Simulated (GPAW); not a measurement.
The system is TiO.

```
CELL_PARAMETERS angstrom
3.03100 0.00000 0.00000
-1.51550 2.62492 0.00000
0.00000 0.00000 3.23770
ATOMIC_POSITIONS crystal
Ti 0.66667 0.33333 0.00000
O 0.00000 0.00000 0.50000
```

- Program: GPAW 26.7.0
- Task: relaxation of cell and atoms
- Functional: PBEsol
- Potentials or basis: PAW data sets generated in the run's folder for this functional
- Cutoff: 800 eV
- Basis: pw
- k mesh: 7 × 7 × 6
- Occupations: fermi-dirac, width 0.05 eV
- Spin: no spin polarisation

At the start: pressure -40.3 GPa; volume 12.88 Å³/atom.

Question: Where does the relaxation end?

Answer: Over 8 steps the energy falls by 600.3 meV/atom and the volume is 9.47 Å³/atom (-26.5 %); space group P-6m2 (No. 187, to 0.05 Å).

Step by step:
```tsv
step	energy change (eV)	largest force (eV/Å)	pressure (GPa)	volume (Å³)
1	0.0000	0.0000	-40.29	25.76
2	-0.4353	0.0000	-36.58	24.03
3	-1.1948	0.0000	-3.87	19.20
4	-1.1981	0.0000	2.07	18.77
5	-1.1993	0.0000	0.49	18.88
6	-1.2000	0.0000	-0.08	18.92
7	-1.2005	0.0000	-0.34	18.95
8	-1.2005	0.0000	-0.12	18.93
```

Final structure:
```
Ti O
1.0
     2.79352    0.00000    0.00000
    -1.39676    2.41926    0.00000
     0.00000    0.00000    2.80171
Ti O
1 1
Direct
  0.66667 0.33333 0.00000
  0.00000 0.00000 0.50000
```

Caveat: the real-space grid changes only in steps as the cell moves; the volume moved by over 15 % at a fixed basis, so the end points are rough.

The PBEsol cell relaxation behind this (2 atoms in its input) took 64 s of wall time on one thread of Arm Neoverse V2. The host was shared with other jobs.
